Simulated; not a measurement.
## CSO (R3m), two-dimensional strain map

These are results of an electronic-structure code, DFT PBEsol, scalar-relativistic, plane waves, PAW, not measurements. Settings: plane waves to 420 eV, k-mesh 6×6×6 (Γ-centred), Gaussian smearing 0.05 eV. No spin polarisation. Energies are free energies at this smearing, counted from the undisturbed cell; pressure is positive in compression.

Zero of the scan (as given, not relaxed at this level; it stands at -0.6 GPa, and it needn't be the usual structure):

```yaml
crystal:
  lattice:
    - [3.29399, 1.90179, 2.02352]
    - [-3.29399, 1.90179, 2.02352]
    - [0.00000, -3.80357, 2.02352]
  atoms:
    - { symbol: C, position: [0.79770, 0.79770, 0.79770] }
    - { symbol: S, position: [0.54100, 0.54100, 0.54100] }
    - { symbol: O, position: [0.99149, 0.99149, 0.99149] }
```

The cell holds molecules and no dispersion correction was added, so their binding is poorly described.

The cell is strained by p along both x and y and by q along z, fractional coordinates fixed. Points are written (p, q).

Energy above the undisturbed cell in meV/atom (a dash: not computed):

```
 p \ q  -0.050  -0.025  0.000  0.025  0.050
-0.050   113.2    23.0    0.8   33.8  111.2
-0.025   112.5    22.2    0.0   32.9  110.4
 0.000   112.5    22.3    0.0   32.9  110.4
 0.025   113.1    22.8    0.5   33.4  110.9
 0.050   113.9    23.6    1.3   34.2  111.7
```

Pressure in GPa:

| p \ q | -0.050 | -0.025 | 0.000 | 0.025 | 0.050 |
| --- | --- | --- | --- | --- | --- |
| -0.050 | 12.2 | 5.2 | -0.6 | -5.2 | -8.9 |
| -0.025 | 11.5 | 4.8 | -0.6 | -5.0 | -8.5 |
| 0.000 | 10.8 | 4.5 | -0.6 | -4.8 | -8.2 |
| 0.025 | 10.3 | 4.3 | -0.6 | -4.6 | -7.8 |
| 0.050 | 9.8 | 4.1 | -0.6 | -4.4 | -7.5 |

Gap on the k-mesh in eV:

| p \ q | -0.050 | -0.025 | 0.000 | 0.025 | 0.050 |
| --- | --- | --- | --- | --- | --- |
| -0.050 | 5.23 | 5.02 | 4.80 | 4.54 | 4.24 |
| -0.025 | 5.29 | 5.08 | 4.86 | 4.62 | 4.35 |
| 0.000 | 5.33 | 5.13 | 4.91 | 4.68 | 4.43 |
| 0.025 | 5.38 | 5.17 | 4.95 | 4.73 | 4.48 |
| 0.050 | 5.42 | 5.22 | 5.00 | 4.77 | 4.53 |

Run times: 25 of the runs behind this (PBEsol single point; inputs of 3 atoms) needed 3.1 to 3.8 s of wall time each (median 3.4 s), on one thread (processor not recorded). The program was a development build.
